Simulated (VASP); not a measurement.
**MgTe: single point with PBE**

Crystal: MgTe.

```
Te Mg
1.0
     4.21429    0.00000    0.00000
    -2.10715    3.64969    0.00000
     0.00000    0.00000    6.86211
Te Mg
2 2
Direct
  0.66667 0.33333 0.75000
  0.33333 0.66667 0.25000
  0.00000 0.00000 0.00000
  0.00000 0.00000 0.50000
```

The cell comes from a database or a generator and needn't be the stable form of this composition.

- Program: VASP 6.6.1
- Task: single point
- Functional: PBE
- Potentials or basis: VASP PAW PBE potentials, release 54 (Te, Mg)
- Cutoff: 520 eV
- k mesh: 7 × 7 × 4
- Occupations: gaussian, width 0.02 eV
- Spin: no spin polarisation
- Further INCAR settings: ALGO = Fast; EDIFF = 1.00e-07; NBANDS = 16

```yaml
Pressure: 0.5 GPa
Band_gap_on_the_k_mesh: 1.04 eV, indirect (least direct gap 1.85 eV)
```

Stress tensor (GPa, compression positive):
```
0.53 0.00 0.00
0.00 0.53 0.00
0.00 0.00 0.39
```

Levels at points of the mesh, in eV from the valence-band top:
| k point | band 4 | band 5 | band 6 | band 7 | band 8 | band 9 | band 10 | band 11 | band 12 | band 13 |
| --- | --- | --- | --- | --- | --- | --- | --- | --- | --- | --- |
| (0.00, 0.00, 0.00) | -0.57 | -0.57 | -0.15 | -0.15 | 0.00 | 1.85 | 2.97 | 5.13 | 5.32 | 5.32 |
| (0.00, 0.00, 0.50) | -2.97 | -0.35 | -0.35 | -0.35 | -0.35 | 2.96 | 2.96 | 4.99 | 4.99 | 4.99 |

It took 54 s on 1 thread of AMD EPYC 7R13 Processor (Zen 3), with other jobs on the host, peak memory 0.2 GiB.

Caveat: spin-orbit coupling is left out, which moves the levels of the heavy elements; an odd mesh through Γ misses points on the zone boundary, where band edges often lie.
